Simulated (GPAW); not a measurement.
# CaIn (Pm-3m) in GPAW: single point with PBE

Aim: the single point of CaIn with PBE.

All numbers are computed with GPAW 26.7.0; they aren't measurements. Logs are shortened: lines on timing, memory, paths and dates and some standing lists are left out, and cuts for length are marked. The log counts tension as positive stress, the text compression.

**1. Starting point**

It takes space group Pm-3m (No. 221, cubic). The conventional cell has a = 3.843 Å, b = 3.843 Å, c = 3.843 Å, α = 90.00°, β = 90.00°, γ = 90.00°. In (site symmetry m-3m) is surrounded by 8 Ca at 3.33 Å. Around Ca (site symmetry m-3m) lie 8 In at 3.33 Å.

The cell comes from a database or a generator and needn't be the stable form of this composition.

**2. Single point, PBE**

Input file run.py:

```python
from ase.io import read
from gpaw import PW
from gpaw.dft import DFT

atoms = read('CaIn.xyz')

dft = DFT(atoms,
          mode=PW(600),
          xc='PBE',
          kpts={'size': (7, 7, 7), 'gamma': True},
          occupations={'name': 'fermi-dirac', 'width': 0.05},
          nbands=21,
          convergence={'density': 1e-05, 'energy': 1e-05},
          maxiter=150,
          txt='gpaw.txt')
print(f'Energy: {dft.calculate_energy():.6f} eV')
print('Forces (eV/A):')
print(dft.calculate_forces().round(4))
print('Stress (eV/A^3):', dft.calculate_stress().round(6))
dft.write_gpw_file('gs.gpw')
```

Input file CaIn.xyz:

```xyz
2
Lattice="3.8433653200 0.0000000000 0.0000000000 0.0000000000 3.8433653200 0.0000000000 0.0000000000 0.0000000000 3.8433653200" Properties=species:S:1:pos:R:3 pbc="T T T"
In     1.9216826600      1.9216826600      1.9216826600
Ca     0.0000000000      0.0000000000      0.0000000000
```

Potentials or basis: GPAW PAW data sets (gpaw-data 1.2.1), pw.

Started as:

```bash
$ OMP_NUM_THREADS=1 python run.py
```

gpaw.txt:

```text
Diagonalizing LCAO Hamiltonian
Converting LCAO to pw mode
   .--------.
  /|        |
 * |        |
 | |   In   |
 | |        |
 | .--------.
 |/        /
 Ca-------*

Atoms  # Å, Bohr magnetons
|   | symbol |        x |        y |        z |    initial magnetic moments |
|---|--------|----------|----------|----------|-----------------------------|
| 0 |     In | 1.921683 | 1.921683 | 1.921683 | ( 0.0000,  0.0000,  0.0000) |
| 1 |     Ca | 0.000000 | 0.000000 | 0.000000 | ( 0.0000,  0.0000,  0.0000) |

Unit cell  # Å
| periodic |        x |        y |        z |  lengths |    angles |
|----------|----------|----------|----------|----------|-----------|
|      yes | 3.843365 | 0.000000 | 0.000000 | 3.843365 | 90.000000 |
|      yes | 0.000000 | 3.843365 | 0.000000 | 3.843365 | 90.000000 |
|      yes | 0.000000 | 0.000000 | 3.843365 | 3.843365 | 90.000000 |

Number of symmetries: 48
Symmetry operations  # r_c * U_cc + t_c -> r_c
|    | kind |            matrix            |
|----|------|------------------------------|
|  0 |  E   |  1, 0, 0,  0, 1, 0,  0, 0, 1 |
|  1 |  σ   |  1, 0, 0,  0, 1, 0,  0, 0,-1 |
|  2 |  σ   |  1, 0, 0,  0, 0, 1,  0, 1, 0 |
|  3 |  C4  |  1, 0, 0,  0, 0, 1,  0,-1, 0 |
|  4 |  C4  |  1, 0, 0,  0, 0,-1,  0, 1, 0 |
|  5 |  σ   |  1, 0, 0,  0, 0,-1,  0,-1, 0 |
|  6 |  σ   |  1, 0, 0,  0,-1, 0,  0, 0, 1 |
|  7 |  C2  |  1, 0, 0,  0,-1, 0,  0, 0,-1 |
|  8 |  σ   |  0, 1, 0,  1, 0, 0,  0, 0, 1 |
|  9 |  C2  |  0, 1, 0,  1, 0, 0,  0, 0,-1 |
| 10 |  C3  |  0, 1, 0,  0, 0, 1,  1, 0, 0 |
| 11 |  S6  |  0, 1, 0,  0, 0, 1, -1, 0, 0 |
| 12 |  S6  |  0, 1, 0,  0, 0,-1,  1, 0, 0 |
| 13 |  C3  |  0, 1, 0,  0, 0,-1, -1, 0, 0 |
| 14 |  C4  |  0, 1, 0, -1, 0, 0,  0, 0, 1 |
| 15 |  S4  |  0, 1, 0, -1, 0, 0,  0, 0,-1 |
| 16 |  C3  |  0, 0, 1,  1, 0, 0,  0, 1, 0 |
| 17 |  S6  |  0, 0, 1,  1, 0, 0,  0,-1, 0 |
| 18 |  σ   |  0, 0, 1,  0, 1, 0,  1, 0, 0 |
| 19 |  C4  |  0, 0, 1,  0, 1, 0, -1, 0, 0 |
| 20 |  C2  |  0, 0, 1,  0,-1, 0,  1, 0, 0 |
| 21 |  S4  |  0, 0, 1,  0,-1, 0, -1, 0, 0 |
| 22 |  S6  |  0, 0, 1, -1, 0, 0,  0, 1, 0 |
| 23 |  C3  |  0, 0, 1, -1, 0, 0,  0,-1, 0 |
| 24 |  S6  |  0, 0,-1,  1, 0, 0,  0, 1, 0 |
| 25 |  C3  |  0, 0,-1,  1, 0, 0,  0,-1, 0 |
| 26 |  C4  |  0, 0,-1,  0, 1, 0,  1, 0, 0 |
| 27 |  σ   |  0, 0,-1,  0, 1, 0, -1, 0, 0 |
| 28 |  S4  |  0, 0,-1,  0,-1, 0,  1, 0, 0 |
| 29 |  C2  |  0, 0,-1,  0,-1, 0, -1, 0, 0 |
| 30 |  C3  |  0, 0,-1, -1, 0, 0,  0, 1, 0 |
| 31 |  S6  |  0, 0,-1, -1, 0, 0,  0,-1, 0 |
| 32 |  C4  |  0,-1, 0,  1, 0, 0,  0, 0, 1 |
| 33 |  S4  |  0,-1, 0,  1, 0, 0,  0, 0,-1 |
| 34 |  S6  |  0,-1, 0,  0, 0, 1,  1, 0, 0 |
| 35 |  C3  |  0,-1, 0,  0, 0, 1, -1, 0, 0 |
| 36 |  C3  |  0,-1, 0,  0, 0,-1,  1, 0, 0 |
| 37 |  S6  |  0,-1, 0,  0, 0,-1, -1, 0, 0 |
| 38 |  σ   |  0,-1, 0, -1, 0, 0,  0, 0, 1 |
| 39 |  C2  |  0,-1, 0, -1, 0, 0,  0, 0,-1 |
| 40 |  σ   | -1, 0, 0,  0, 1, 0,  0, 0, 1 |
| 41 |  C2  | -1, 0, 0,  0, 1, 0,  0, 0,-1 |
| 42 |  C2  | -1, 0, 0,  0, 0, 1,  0, 1, 0 |
| 43 |  S4  | -1, 0, 0,  0, 0, 1,  0,-1, 0 |
| 44 |  S4  | -1, 0, 0,  0, 0,-1,  0, 1, 0 |
| 45 |  C2  | -1, 0, 0,  0, 0,-1,  0,-1, 0 |
| 46 |  C2  | -1, 0, 0,  0,-1, 0,  0, 0, 1 |
| 47 |  i   | -1, 0, 0,  0,-1, 0,  0, 0,-1 |

BZ-sampling:
  Number of BZ points: 343
  Number of IBZ points: 20

  Monkhorst-Pack size: [7, 7, 7]
  Monkhorst-Pack shift: [0, 0, 0]

K-points  # in reciprocal-cell coordinates
|     |                                coordinates |     weight |
|-----|--------------------------------------------|------------|
|   0 | (  0.00000000,   0.00000000,   0.00000000) | 0.00291545 |
|   1 | (  0.14285714,   0.00000000,   0.00000000) | 0.01749271 |
|   2 | (  0.14285714,   0.14285714,   0.00000000) | 0.03498542 |
|   3 | (  0.14285714,   0.14285714,   0.14285714) | 0.02332362 |
|   4 | (  0.28571429,   0.00000000,   0.00000000) | 0.01749271 |
|   5 | (  0.28571429,   0.14285714,   0.00000000) | 0.06997085 |
|   6 | (  0.28571429,   0.14285714,   0.14285714) | 0.06997085 |
|   7 | (  0.28571429,   0.28571429,   0.00000000) | 0.03498542 |
|   8 | (  0.28571429,   0.28571429,   0.14285714) | 0.06997085 |
|   9 | (  0.28571429,   0.28571429,   0.28571429) | 0.02332362 |
| ... |                                            |            |
|  19 | (  0.42857143,   0.42857143,   0.42857143) | 0.02332362 |

Plane wave coefficients: 1907
Cutoff: 600.0 eV

Spin-components: 1 (collinear spins)
Bands:           21
Projectors:      11
Spin-degeneracy: 2
Datatype:        complex128

Parallelization:
  kpt:    1
  domain: 1
  band:   1

Density:
  Valence electrons: 23.0
  Components: 1
  Grid points: [24 24 24]
  Charge: 0.0  # |e|

Potential:
  Grid points: [24 24 24]

species:
  In:
    name:    Indium
    Z:       49.0
    valence: 13
    core:    36
    charge:  0.0  # [|e|]
    compensation charges:
      type: gauss
      rc: 0.36  # [Å]
      lmax: 2
    cutoffs:
      filter: 2.09  # [Å]
      core: 2.48  # [Å]
    projectors
    | kind |    occ | energy [eV] | rcut [Å] |
    |------|--------|-------------|----------|
    |   5s |  2.000 |      -8.203 |    1.185 |
    |   5p |  1.000 |      -2.521 |    1.244 |
    |   4d | 10.000 |     -18.629 |    1.148 |
    |    s |        |      19.008 |    1.185 |
    |    p |        |      24.691 |    1.244 |
    |    d |        |       8.583 |    1.148 |

    Using partial waves for In as LCAO basis

  Ca:
    name:    Calcium
    Z:       20.0
    valence: 10
    core:    10
    charge:  0.0  # [|e|]
    compensation charges:
      type: gauss
      rc: 0.37  # [Å]
      lmax: 2
    cutoffs:
      filter: 2.10  # [Å]
      core: 1.17  # [Å]
    projectors
    | kind |    occ | energy [eV] | rcut [Å] |
    |------|--------|-------------|----------|
    |   3s |  2.000 |     -47.086 |    1.175 |
    |   4s |  2.000 |      -3.766 |    1.175 |
    |   3p |  6.000 |     -28.008 |    1.154 |
    |    p |        |      -0.797 |    1.154 |
    |    d |        |       0.000 |    0.937 |

    Using partial waves for Ca as LCAO basis

Reference energy: -178486.288892  # eV

eigensolver:
  PPCG
  Converge bands: occupied
  niter=2

density mixing:
  MSR1-Mixer
  Pratt-step length: 0.05
  Maximum mixing coefficient: 0.75
  Old densities: 10
  SVD Regularization: 0.005
  Good broyden scale: 1.0
  Trust region scale: 1.0
  Backstep threshold: 4.0
  History deletion threshold: 6.0
  Fourier metric: weight=20.0, sigma=0.015

occupation numbers:
  Fermi-Dirac:
    width: 0.0500  # eV

poisson solver:
  ecut: 4800.0  # eV

xc functional:
  name: PBE with 2 nearest neighbor stencil

convergence criteria:
- Maximum integral of absolute [dens]ity change: 1e-05 electrons / valence electron
- Maximum [total energy] change in last 3 cyles: 1e-05 eV / valence electron
- Maximum integral of absolute [eigenst]ate change: 4e-08 eV^2 / valence electron
maximum number of iterations: 150

SCF iterations
|iter     | |      energy | eigst |  dens |
|---------|-|-------------|-------|-------|
|iter:   1| |   -5.791334 | +0.09 |       |
|iter:   2| |   -5.848361 | -1.54 | -1.49 |
|iter:   3| |   -5.845192 | -2.13 | -1.52 |
|iter:   4| |   -5.810670 | -3.46 | -1.78 |
|iter:   5| |   -5.803470 | -3.43 | -2.00 |
|iter:   6| |   -5.803618 | -5.14 | -2.78 |
|iter:   7| |   -5.803632c| -5.84 | -3.23 |
|iter:   8| |   -5.803633c| -7.62c| -4.22 |
|iter:   9| |   -5.803633c| -7.51c| -4.68 |
|iter:  10| |   -5.803633c| -8.47c| -5.58c|
SCF steps: 10
Energy contributions relative to reference atoms: (reference = -178486.288892)

Energy contributions:
  Kinetic:          10.244640
  Coulomb:          -6.508095
  Zero:             -0.331089
  External:          0.000000
  Xc:               -9.203142
  Entropy:          -0.011895
  Spinorbit:         0.000000
  ----------------------------
  Free energy:      -5.809580
  Extrapolated:     -5.803633

Forces  # eV/Ang
|       x |       y |       z |
|---------|---------|---------|
| 0.00000 | 0.00000 | 0.00000 |  # In   0
| 0.00000 | 0.00000 | 0.00000 |  # Ca   1

Stress tensor  # eV/Ang^3
|         x |         y |         z |
|-----------|-----------|-----------|
| -0.002986 | -0.000000 |  0.000000 |
| -0.000000 | -0.002986 |  0.000000 |
|  0.000000 |  0.000000 | -0.002986 |

Writing to gs.gpw (mode='')

  __  _  _
 | _ |_)|_||  |
 |__||  | ||/\| - 26.7.0

Input parameters:
  mode=PW(ecut=600.0),
  convergence={'density': 1e-05, 'energy': 1e-05},
  kpts=MonkhorstPack(size=(7, 7, 7), gamma=True),
  maxiter=150,
  nbands=21,
  occupations=Occupations(name='fermi-dirac', width=0.05),
  xc=XC(name='PBE')
# Writing to gs.gpw (mode='')
```

Wall time 16 s (1 thread of Arm Neoverse V1, shared host); peak memory 0.16 GiB.

Results:

```yaml
Free_energy: -5.8096 eV
Pressure: 0.5 GPa
Band_gap_on_the_k_mesh: none (metal or under the smearing width)
```

**3. For comparison**

An earlier run on the cell as given: functional PBE; potentials or basis GPAW PAW data sets (gpaw-data 1.2.1); cutoff 600 eV; basis pw; k mesh 7 × 7 × 7; occupations fermi-dirac, width 0.05 eV; no spin polarisation.

* Pressure: 0.5 GPa
* Band gap on the k mesh: none (metal or under the smearing width)
